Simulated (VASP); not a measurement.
# GaP: convergence, relaxation of the atoms

GaP, P1 (no. 1), 8 atoms in the cell. PBE, relaxation of the atoms; PAW potentials Ga_d, P (PBE set). VASP 6.6.1.

Wanted: energy within 1 meV/atom; two shortest distances of each atom within 0.01 Å.

POSCAR:
```
GaP
1.0
    5.4505000000      0.0000000000      0.0000000000
    0.0000000000      5.4505000000      0.0000000000
    0.0000000000      0.0000000000      5.4505000000
Ga P
4 4
Direct
    0.0081990000      0.0052790000      0.0011360000
    0.4872420000      0.5063440000      0.0026100000
    0.4969810000      0.0022220000      0.5015700000
    0.0075450000      0.4951970000      0.5038850000
    0.7444450000      0.7427650000      0.7408080000
    0.2614180000      0.2453410000      0.7432190000
    0.2438670000      0.7415670000      0.2470390000
    0.7503030000      0.2612850000      0.2597330000
```

The series start from Force threshold EDIFFG (eV/Å): -0.02; Electronic threshold EDIFF (eV): 1e-6; Relaxation method: conjugate gradient, POTIM 0.5; Mixing and least electronic steps: default. Each series keeps the choices made before it, and each single choice may use up half of a tolerance.

## Force threshold EDIFFG (eV/Å)

| Force threshold EDIFFG (eV/Å) | Energy less reference (meV/atom) | Two shortest distances of each atom, largest deviation (Å) | Time (s) |
|---|---|---|---|
| -0.1 | 0.6 | 0.005 | 15 |
| -0.05 | 0.1 | 0.002 | 27 |
| -0.03 | 0.0 | 0.001 | 36 |
| -0.02 | 0.0 | 0.001 | 42 |
| -0.01 | 0.0 | 0.001 | 37 |
| -0.005 | 0.0 | 0.000 | 39 |
| -0.002 (reference) | 0.0 | 0.000 | 43 |

## Electronic threshold EDIFF (eV)

| Electronic threshold EDIFF (eV) | Energy less reference (meV/atom) | Two shortest distances of each atom, largest deviation (Å) | SCF iterations | Time (s) |
|---|---|---|---|---|
| 0.001 | 0.3 | 0.001 | 41 | 18 |
| 0.0001 | 0.2 | 0.001 | 41 | 16 |
| 1e-5 | 0.0 | 0.002 | 55 | 20 |
| 1e-6 | 0.0 | 0.001 | 80 | 27 |
| 1e-7 (reference) | 0.0 | 0.000 | 83 | 28 |

## Relaxation method

| Relaxation method | Energy less reference (meV/atom) | Two shortest distances of each atom, largest deviation (Å) | SCF iterations | Time (s) |
|---|---|---|---|---|
| conjugate gradient, POTIM 0.5 | 0.0 | 0.000 | 41 | 18 |
| conjugate gradient, POTIM 0.2 | 0.2 | 0.002 | 29 | 12 |
| conjugate gradient, POTIM 1.0 | -0.1 | 0.001 | 62 | 26 |
| quasi-Newton, POTIM 0.5 | 0.2 | 0.004 | 20 | 7.7 |
| quasi-Newton, POTIM 0.3, 10 steps kept | 0.2 | 0.004 | 23 | 8.7 |
| quasi-Newton, POTIM 0.5, at least 5 electronic steps | 0.0 | 0.001 | 35 | 12 |
| damped dynamics, POTIM 0.2, SMASS 0.4 | -0.3 | 0.002 | 47 | 20 |
| damped dynamics, POTIM 0.4, SMASS 0.8 | -0.2 | 0.002 | 33 | 13 |
| velocity quench, POTIM 0.1 | -0.1 | 0.001 | 29 | 12 |

## Mixing and least electronic steps

| Mixing and least electronic steps | Energy less reference (meV/atom) | Two shortest distances of each atom, largest deviation (Å) | SCF iterations | Time (s) |
|---|---|---|---|---|
| default | 0.0 | 0.000 | 20 | 7.7 |
| MAXMIX 40 | -0.1 | 0.002 | 23 | 8.7 |
| NELMIN 4 | -0.1 | 0.001 | 27 | 9.8 |
| NELMIN 4, MAXMIX 40 | -0.1 | 0.002 | 27 | 10 |
| ALGO Fast | -0.1 | 0.001 | 26 | 10 |

## Question

The rows run from the loosest to the tightest (no order: relaxation method, mixing and least electronic steps). For each series: choose the loosest value from which every tighter one stays within half of the tolerance; where there is no order, keep the first row unless others stay within half of the tolerance and take at least 30 % less time, and then take the fastest.

## Answer

- Force threshold EDIFFG (eV/Å): -0.05
- Electronic threshold EDIFF (eV): 0.001
- Relaxation method: quasi-Newton, POTIM 0.5
- Mixing and least electronic steps: default

## All choices together

| Input | Energy less reference (meV/atom) | Two shortest distances of each atom, largest deviation (Å) | Time (s) |
|---|---|---|---|
| program defaults (naive) | 0.1 | 0.003 | 24 |
| chosen settings | 0.6 | 0.008 | 7.7 |
| reference settings throughout | 0.0 | 0.000 | 39 |

The tolerance is met.

## The input

INCAR:
```
SYSTEM = GaP
PREC     = Normal         ! precision mode
ENCUT    = 350            ! plane-wave cutoff, eV
EDIFF    = 0.001          ! SCF threshold, eV
ISMEAR   = 0              ! smearing method
SIGMA    = 0.05           ! smearing width, eV
LREAL    = .False.        ! projectors in reciprocal space
LASPH    = .True.         ! aspherical terms in the spheres
NELM     = 100            ! most SCF steps
ALGO     = Normal         ! electronic algorithm
LWAVE    = .False.        ! write WAVECAR
LCHARG   = .False.        ! write CHGCAR
IBRION   = 1              ! ionic algorithm
NSW      = 150            ! ionic steps
ISIF     = 2              ! what is computed and relaxed
EDIFFG   = -0.05          ! ionic threshold
POTIM    = 0.5            ! step
KPAR     = 8             
```

KPOINTS:
```
k-points
0
Gamma
  3 3 3
```

Commands:
```
cat potpaw_PBE.64/Ga_d/POTCAR potpaw_PBE.64/P/POTCAR > POTCAR
mpirun -np 8 vasp_std > vasp.out
```

The naive input happens to agree within the tolerance here, in 24 s.

Limits: the start was distorted on purpose (atoms moved at random), so the space group given is the start's and not the crystal's.

The chosen input took VASP 6.6.1 7.7 s on 8 cores (AMD EPYC 9R45 (Zen 5)), a shared host.

## An input that fails: ionic step far too long

VASP's message: internal error in: us.F  at line: 1398 internal ERROR SETYLM_AUG: 4 -54 19 19 3 1 -55 If you are not a developer, you should not encounter this problem. Please submit a bug report.

Changes against the starting input:
```
- NELM = 100
- IBRION = 2
- NSW = 150
- POTIM = 0.5
+ NELM = 60
+ IBRION = 3
+ NSW = 30
+ POTIM = 5.0
+ SMASS = 0.4
```
